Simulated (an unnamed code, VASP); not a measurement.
**BaO2: VASP beside the unnamed code**

```
Ba O
1.0
    -1.93652    1.91734    3.46183
     1.93652   -1.91734    3.46183
     1.93652    1.91734   -3.46183
Ba O
1 2
Cartesian
  0.0000 0.0000 0.0000
  0.0000 0.0000 2.7160
  0.0000 0.0000 4.2076
```

Change from the starting cell: strain +0.0100 x Voigt [1, 0, 0, 0, 0, 0], atoms carried along.

Alike in both runs: task single point; functional PBE; k mesh 10 × 10 × 10; occupations gaussian, width 0.05 eV; no spin polarisation.

|  | VASP | unnamed code |
| --- | --- | --- |
| version | VASP 6.6.1 | unnamed code |
| potentials or method | VASP PAW PBE potentials, release 64 (Ba_sv, O) | scalar-relativistic, plane waves, PAW |
| plane-wave cutoff (eV) | 520 | 420 |
| valence electrons in the cell | 22 | 22 |

|  | VASP | unnamed code | unnamed code less VASP |
| --- | --- | --- | --- |
| gap on the k mesh at the Fermi level (eV) | 2.19 | 2.28 | +0.098 |
| least direct gap on the mesh (eV) | 2.19 | 2.28 | +0.098 |
| pressure (GPa) | 1.2 | -0.7 | -1.83 |
| largest component of the traceless stress (GPa) | 0.79 | 0.53 | -0.258 |
| rms of the force components (eV/Å) | 0.104 | 0.004 | -0.0994 |

Atom by atom the forces differ by 0.099 eV/Å (rms over components).

Caveats: spin-orbit coupling is left out, which moves the levels of the heavy elements. A k mesh can miss the band edges.
